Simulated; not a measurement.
**AuO2F6 (database structure): how the settings move a single-point run**

How sensitive is a single-point run of AuO2F6 (database structure) to its settings? A reference run comes first, then four runs with altered input.

Method: reference: DFT PBE, plane waves, PAW, scalar-relativistic, no spin polarisation.

### Step 1. The starting structure

The structure is triclinic, space group P-1 (No. 2). The conventional cell has a = 5.023 Å, b = 5.048 Å, c = 5.092 Å, α = 101.33°, β = 90.69°, γ = 102.07°. F (site symmetry 1) is surrounded by 1 Au at 1.92 Å. Around Au (site symmetry -1) lie 6 F at 1.92 Å. O (site symmetry 1) is surrounded by 1 O at 1.12 Å.

Coordinates:

```xyz
9
Lattice="5.0226 0.0000 0.0000 -1.0557 4.9363 0.0000 -0.0614 -1.0362 4.9855" Properties=species:S:1:pos:R:3 pbc="T T T"
F    -0.4317    3.0826    3.3872
F     4.3372    0.8175    1.5984
F     0.5168    4.4948    1.0101
F     3.3887   -0.5948    3.9754
Au    0.0000    0.0000    0.0000
O     2.2228    1.5371    2.7600
O     1.6827    2.3630    2.2255
F     0.7504    0.6459    4.5373
F     3.1551    3.2541    0.4482
```

### Step 2. Reference

File input.yaml:

```yaml
crystal:
  lattice:
    - [5.022639, 0.0, 0.0]
    - [-1.055725, 4.936296, 0.0]
    - [-0.061413, -1.036215, 4.985511]
  atoms:
    - { symbol: F, position: [0.0836, 0.7671, 0.6794] }
    - { symbol: F, position: [0.9164, 0.2329, 0.3206] }
    - { symbol: F, position: [0.3057, 0.9531, 0.2026] }
    - { symbol: F, position: [0.6943, 0.0469, 0.7974] }
    - { symbol: Au, position: [0.0, 0.0, 0.0] }
    - { symbol: O, position: [0.5392, 0.4276, 0.5536] }
    - { symbol: O, position: [0.4608, 0.5724, 0.4464] }
    - { symbol: F, position: [0.2282, 0.3219, 0.9101] }
    - { symbol: F, position: [0.7718, 0.6781, 0.0899] }
kpoints:
  mp_grid: { grid: [4, 4, 4], shift: [0.5, 0.0, 0.0] }
magnetization:
  spin_polarized: false
scf:
  occupations: { method: fermi_dirac }
hamiltonian:
  pseudopotentials: { kind: paw }
  xc: pbe
basis:
  ecutwfc: 420
output:
  forces: true
  stress: true
  eigenvalues: true
```

Run with:

```
> dft run input.yaml --threads 1 --pin off --max-ram 2560MiB --backend cpu --events-out ev --progress --plain --runs-dir out
```

Standard output (excerpt; [...] marks lines left out):

```text
Warning: RAYON_NUM_THREADS=1 ignored (pool sized by the plan → 1); use --threads N
[...]
Pseudopotentials: kind: paw
Pseudopotential: F, paw, valence charge 7, recommended cutoff 420 eV (normal), F.paw
Pseudopotential: Au, paw, valence charge 19, recommended cutoff 420 eV (normal), Au.paw
Pseudopotential: O, paw, valence charge 6, recommended cutoff 420 eV (normal), O.paw
Functional definition: PBE
[...]
Crystal: 9 atoms, lattice volume = 123.607 Å³
Basis set: ecut = 420 eV, 2427 PW (Γ), exchange–correlation on 72×72×72 points (8 copies of the dense FFT grid, shifted against one another)
Bands: 46, of which v1, the nominal top of the filled ones, is band 37 counted from 1 (36 counted from 0)
Symmetry: 2 space group operations
Space group: P-1 (ITA 2), of the structure as read, at distance tolerance 5.0e-5 Å
k-points: 32 of 64
[...]
SCF iter   1: F=—  HF=-19118.614660 eV  |F-HF|=—  |Δ(HF+E_count)|=         —  Δρ=4.52e-3  dr2=1.74e-2  ethr=1.77e-3  ⟨swp⟩=6.0  Hψ=6207  notcnv=0  defer=6
[...]
SCF iter   8: F=-19118.620052 eV  HF=-19118.620052 eV  |F-HF|=8.69e-9  |Δ(HF+E_count)|=   9.98e-9  Δρ=7.17e-6  dr2=3.17e-8  ethr=1.37e-10  ⟨swp⟩=9.2  Hψ=5061  notcnv=0
[...]
SCF converged after 8 iterations
Free energy (F): -19118.620052 eV
[...]
E sigma→0 (E₀):  -19118.507539 eV
Entropy (-TS):   -0.225027 eV (-25.003 meV/atom)
Fermi energy:    1.511748 eV
[...]
--- Forces (eV/Å), atoms counted from 1 ---
  atom   1  F      0.01963899    -0.06624342    -0.12052908
  atom   2  F     -0.01963899     0.06624342     0.12052908
  atom   3  F      0.08205959    -0.00876251     0.06304527
  atom   4  F     -0.08205959     0.00876251    -0.06304527
  atom   5  Au     0.00000000     0.00000000     0.00000000
  atom   6  O      1.23940008    -2.03614891     1.16098813
  atom   7  O     -1.23940008     2.03614891    -1.16098813
  atom   8  F      0.06240564     0.15089110     0.00456179
[...]
--- Stress (GPa, compression-positive) ---
        2.884935      -1.733818       0.806185
       -1.733816       4.547148      -1.609757
        0.806184      -1.609758       2.472396
  P = ⅓ Tr σ = 3.3015 GPa (33.015 kbar)
--- Band table (eV; the first three rows and the last of 32) ---
[...]
```

Wall time 17 s (1 thread of AMD EPYC 7R43 (Zen 3), shared host); peak memory 0.49 GiB.

### Step 3. Changing settings: mp_grid.shift [0.5, 0.5, 0.5], hubbard.sites [{species: Au, l: d, u_eff: 4.0}], hubbard.double_counting fll

input.yaml: that of step 2 with these lines changed.

```diff
@@ -16,3 +16,3 @@
 kpoints:
-  mp_grid: { grid: [4, 4, 4], shift: [0.5, 0.0, 0.0] }
+  mp_grid: { grid: [4, 4, 4], shift: [0.5, 0.5, 0.5] }
 magnetization:
@@ -24,2 +24,3 @@
   xc: pbe
+  hubbard: { sites: [{ species: Au, l: d, u_eff: 4.0 }], double_counting: fll }
 basis:
```

Run with:

```
> dft run input.yaml --threads 1 --pin off --max-ram 2560MiB --backend cpu --events-out ev --progress --plain --runs-dir out
```

Standard output (excerpt; [...] marks lines left out):

```text
Warning: RAYON_NUM_THREADS=1 ignored (pool sized by the plan → 1); use --threads N
F: projections on atomic orbitals take those of the free atom [He] 2s2 2p5, of charge +0.00 (hamiltonian.pseudopotentials.projection_atoms); the dataset's partial waves leave at most 1.6e-8 of an orbital's norm unspanned inside its sphere
Au: projections on atomic orbitals take those of the free atom [Kr 4d10 4f14] 5s2 5p6 5d10 6s1, of charge +0.00 (hamiltonian.pseudopotentials.projection_atoms); the dataset's partial waves leave at most 9.9e-5 of an orbital's norm unspanned inside its sphere
O: projections on atomic orbitals take those of the free atom [He] 2s2 2p4, of charge +0.00 (hamiltonian.pseudopotentials.projection_atoms); the dataset's partial waves leave at most 1.9e-8 of an orbital's norm unspanned inside its sphere
[...]
[... 1 set-up line as earlier in the session ...]
[...]
SCF converged after 24 iterations
Free energy (F): -19116.533742 eV
[...]
E sigma→0 (E₀):  -19116.425468 eV
Entropy (-TS):   -0.216548 eV (-24.061 meV/atom)
Fermi energy:    1.363401 eV
[...]
--- Forces (eV/Å), atoms counted from 1 ---
  atom   1  F      0.08174355    -0.14854216    -0.26821158
  atom   2  F     -0.08174355     0.14854216     0.26821158
  atom   3  F      0.20945174    -0.03738829     0.15528473
  atom   4  F     -0.20945174     0.03738829    -0.15528473
  atom   5  Au     0.00000000     0.00000000     0.00000000
  atom   6  O      1.14426880    -1.89583144     1.05460771
  atom   7  O     -1.14426880     1.89583144    -1.05460771
  atom   8  F      0.14251385     0.30739878    -0.03682287
[...]
--- Stress (GPa, compression-positive) ---
        3.388714      -1.621543       0.774942
       -1.621542       5.089003      -1.509853
        0.774941      -1.509852       3.033261
  P = ⅓ Tr σ = 3.8370 GPa (38.370 kbar)
--- Band table (eV; the first three rows and the last of 32) ---
[...]
Occupation matrices written to <dir>
```

It took 44 s on 1 thread of AMD EPYC 7R43 (Zen 3), shared host; peak memory 0.56 GiB.

Changing the k-point mesh and Hubbard U moves the energy by +231.8 meV/atom, and the pressure goes from 3.3 to 3.8 GPa and the largest force goes from 2.65 to 2.45 eV/Å. The U term adds an energy of its own, so the shift says nothing about which run is better. Cost: 24 SCF cycles against 8, 44 s against 17 s.

### Step 4. Variant: dispersion d3bj

input.yaml: that of step 2 with these lines changed.

```diff
@@ -24,2 +24,3 @@
   xc: pbe
+  dispersion: d3bj
 basis:
@@ -30 +31,5 @@
   eigenvalues: true
+  write_density: true
+  write_potential: true
+  elf: true
+  volumetric_format: npy
```

Run with:

```
> dft run input.yaml --threads 1 --pin off --max-ram 2560MiB --backend cpu --events-out ev --progress --plain --runs-dir out
```

Standard output (excerpt; [...] marks lines left out):

```text
Warning: RAYON_NUM_THREADS=1 ignored (pool sized by the plan → 1); use --threads N
[...]
[... 5 set-up lines as earlier in the session ...]
[...]
Crystal: 9 atoms, lattice volume = 123.607 Å³
Basis set: ecut = 420 eV, 2427 PW (Γ), exchange–correlation on 72×72×72 points (8 copies of the dense FFT grid, shifted against one another)
Bands: 46, of which v1, the nominal top of the filled ones, is band 37 counted from 1 (36 counted from 0)
[... 2 set-up lines as earlier in the session ...]
k-points: 32 of 64
[...]
SCF converged after 8 iterations
Free energy (F): -19119.291783 eV
[...]
E sigma→0 (E₀):  -19119.179270 eV
Entropy (-TS):   -0.225027 eV (-25.003 meV/atom)
Fermi energy:    1.511748 eV
[...]
--- Forces (eV/Å), atoms counted from 1 ---
  atom   1  F      0.02163668    -0.06873681    -0.12760506
  atom   2  F     -0.02163668     0.06873681     0.12760506
  atom   3  F      0.08903675    -0.01151574     0.06647838
  atom   4  F     -0.08903675     0.01151574    -0.06647838
  atom   5  Au     0.00000000     0.00000000     0.00000000
  atom   6  O      1.23959411    -2.03803018     1.16156202
  atom   7  O     -1.23959411     2.03803018    -1.16156202
  atom   8  F      0.06449738     0.15871514     0.00365782
[...]
--- Stress (GPa, compression-positive) ---
        1.886016      -1.732564       0.800619
       -1.732562       3.543330      -1.609457
        0.800618      -1.609458       1.467999
  P = ⅓ Tr σ = 2.2991 GPa (22.991 kbar)
--- Band table (eV; the first three rows and the last of 32) ---
[...]
```

Run time: 19 s. Hardware: 1 thread of AMD EPYC 7R43 (Zen 3), shared host; peak memory 0.48 GiB.

The energy moves by -74.6 meV/atom, nearly all of it the dispersion term itself (-74.6 meV/atom); that offset belongs to the model and is no gain or loss of stability; the pressure goes from 3.3 to 2.3 GPa.

### Step 5. Changed: n_extra_bands 1

input.yaml: that of step 2 with these lines changed.

```diff
@@ -21,2 +21,3 @@
   occupations: { method: fermi_dirac }
+  n_extra_bands: 1
 hamiltonian:
```

Run with:

```
> dft run input.yaml --threads 1 --pin off --max-ram 2560MiB --backend cpu --events-out ev --progress --plain --runs-dir out
```

Standard output (excerpt; [...] marks lines left out):

```text
Warning: RAYON_NUM_THREADS=1 ignored (pool sized by the plan → 1); use --threads N
scf.n_extra_bands = 1 over 37 filled bands (N_el = 73.0): the run solves 38 bands
[...]
[... 5 set-up lines as earlier in the session ...]
[...]
Crystal: 9 atoms, lattice volume = 123.607 Å³
Basis set: ecut = 420 eV, 2427 PW (Γ), exchange–correlation on 72×72×72 points (8 copies of the dense FFT grid, shifted against one another)
Bands: 38, of which v1, the nominal top of the filled ones, is band 37 counted from 1 (36 counted from 0)
[... 2 set-up lines as earlier in the session ...]
k-points: 32 of 64
[...]
SCF converged after 8 iterations
Free energy (F): -19118.620052 eV
[...]
E sigma→0 (E₀):  -19118.507538 eV
Entropy (-TS):   -0.225028 eV (-25.003 meV/atom)
Fermi energy:    1.511749 eV
[...]
--- Forces (eV/Å), atoms counted from 1 ---
  atom   1  F      0.01963398    -0.06623894    -0.12051965
  atom   2  F     -0.01963398     0.06623894     0.12051965
  atom   3  F      0.08205589    -0.00876096     0.06304287
  atom   4  F     -0.08205589     0.00876096    -0.06304287
  atom   5  Au     0.00000000     0.00000000     0.00000000
  atom   6  O      1.23940560    -2.03615555     1.16099320
  atom   7  O     -1.23940560     2.03615555    -1.16099320
  atom   8  F      0.06240103     0.15088248     0.00456429
[...]
--- Stress (GPa, compression-positive) ---
        2.884903      -1.733828       0.806184
       -1.733828       4.547111      -1.609772
        0.806183      -1.609773       2.472352
  P = ⅓ Tr σ = 3.3015 GPa (33.015 kbar)
--- Band table (eV; the first three rows and the last of 32) ---
[...]
```

It took 17 s on 1 thread of AMD EPYC 7R43 (Zen 3), shared host; peak memory 0.47 GiB.

Energy and cycle count are those of the reference, so the change (band count) left the result and the number of cycles as they were.

### Step 6. Variant: chi_scale 0.1, accuracy high

input.yaml: that of step 2 with these lines changed.

```diff
@@ -21,2 +21,3 @@
   occupations: { method: fermi_dirac }
+  initial_density: { chi_scale: 0.1 }
 hamiltonian:
@@ -30 +31,2 @@
   eigenvalues: true
+accuracy: high
```

Run with:

```
> dft run input.yaml --threads 1 --pin off --max-ram 2560MiB --backend cpu --events-out ev --progress --plain --runs-dir out
```

Standard output (excerpt; [...] marks lines left out):

```text
Warning: RAYON_NUM_THREADS=1 ignored (pool sized by the plan → 1); use --threads N
[...]
[... 5 set-up lines as earlier in the session ...]
[...]
Crystal: 9 atoms, lattice volume = 123.607 Å³
Basis set: ecut = 420 eV, 2427 PW (Γ), exchange–correlation on 80×80×90 points (8 copies of the dense FFT grid, shifted against one another)
Bands: 46, of which v1, the nominal top of the filled ones, is band 37 counted from 1 (36 counted from 0)
[... 2 set-up lines as earlier in the session ...]
k-points: 32 of 64
[...]
SCF converged after 15 iterations
Free energy (F): -19118.620052 eV
[...]
E sigma→0 (E₀):  -19118.507535 eV
Entropy (-TS):   -0.225035 eV (-25.004 meV/atom)
Fermi energy:    1.511710 eV
[...]
--- Forces (eV/Å), atoms counted from 1 ---
  atom   1  F      0.01962983    -0.06624285    -0.12052556
  atom   2  F     -0.01962983     0.06624285     0.12052556
  atom   3  F      0.08204720    -0.00875982     0.06303410
  atom   4  F     -0.08204720     0.00875982    -0.06303410
  atom   5  Au     0.00000000     0.00000000     0.00000000
  atom   6  O      1.23945662    -2.03624587     1.16106411
  atom   7  O     -1.23945662     2.03624587    -1.16106411
  atom   8  F      0.06241247     0.15090652     0.00456116
[...]
--- Stress (GPa, compression-positive) ---
        2.884873      -1.733918       0.806216
       -1.733918       4.547255      -1.609896
        0.806216      -1.609896       2.472270
  P = ⅓ Tr σ = 3.3015 GPa (33.015 kbar)
--- Band table (eV; the first three rows and the last of 32) ---
[...]
```

Run time: 30 s. Hardware: 1 thread of AMD EPYC 7R43 (Zen 3), shared host; peak memory 0.49 GiB.

The changed input (start and accuracy level) leaves the energy the same to the digits printed. Cost: 15 SCF cycles against 8, 30 s against 17 s.

### Step 7. Comparison

```tsv
run	ending	energy change	pressure (GPa)	gap (eV)	force (eV/Å)	cycles	time
reference	converged	0	3.3	0.00	2.65	8	17 s
1: mp_grid.shift [0.5, 0.5, 0.5], hubbard.sites [{species: Au, l: d, u_eff: 4.0}], hubbard.double_counting fll	converged	+231.8 meV/atom (U changed: no physical gain or loss)	3.8	0.00	2.45	24	44 s
2: dispersion d3bj	converged	-74.6 meV/atom (offset of the dispersion model)	2.3	0.00	2.65	8	19 s
3: n_extra_bands 1	converged	0.0 meV/atom	3.3	0.00	2.65	8	17 s
4: chi_scale 0.1, accuracy high	converged	0.0 meV/atom	3.3	0.00	2.65	15	30 s
```

Times don't compare one to one where runs were asked for different outputs or read a saved state (see the inputs); cycles may leave out searches for a lower state.

Residual by cycle in the longest SCF loop of each run; runs are numbered as in the table. The quantity is the density residual dr2, in eV.

```tsv
cycle	reference	run 1	run 2	run 3	run 4
1	0.0174	14.8	0.0174	0.0178	23
3	0.00111	1.64	0.00111	0.00106	9.91
5	1.7e-5	0.195	1.7e-5	1.9e-5	0.436
7	3.0e-7	0.0208	3.0e-7	3.1e-7	0.0138
9	-	0.00567	-	-	2.2e-4
11	-	5.3e-4	-	-	1.0e-6
14	-	1.1e-4	-	-	5.3e-10
16	-	1.3e-5	-	-	-
18	-	3.1e-6	-	-	-
20	-	7.8e-7	-	-	-
22	-	2.7e-7	-	-	-
24	-	4.9e-8	-	-	-
```

**Reading.** Of the converged runs whose energies compare with the reference's, none moves it noticeably. A changed U is a change of model: its shifts are not errors of convergence.

Caveats on the reference run: it is run without spin, though an odd electron count or open d shells could carry moments; its mesh is coarse for a cell with so small a gap or none; the cell is far from equilibrium (3 GPa, forces up to 2.7 eV/Å), so its values aren't those of the relaxed material.
